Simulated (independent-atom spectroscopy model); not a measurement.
**Microprobe k-ratios of TlBiTe₂**

Material: TlBiTe₂, density 8.119 g/cm³ (from a cell in the Crystallography Open Database). k-ratios are calculated against notional pure-element standards by Monte Carlo with 8000 tracks; absorption is included, secondary fluorescence is not, and H to Be give no line.

Input settings:

```yaml
task: "epma"
elements: ["Tl", "Bi", "Te"]
counts: [1, 1, 2]
density: 8.119   # g/cm^3
beam_energy: 20.0   # keV
take_off_angle: 40   # deg
```

Beam 20 keV at normal incidence, take-off angle 40°.

| line | mass share (%) | k-ratio | k / mass fraction | escaping fraction | mean depth (nm) |
| --- | --- | --- | --- | --- | --- |
| Tl Mα | 30.6 | 0.281 | 0.92 | 0.64 | 360 |
| Bi Mα | 31.3 | 0.280 | 0.90 | 0.63 | 360 |
| Te Lα | 38.2 | 0.314 | 0.82 | 0.68 | 330 |

Run: 4.4 s of CPU time on 1 thread of Intel(R) Xeon(R) Processor @ 2.60GHz (shared host), peak memory 0.87 GiB. The time includes the standards where they had not yet been cached.
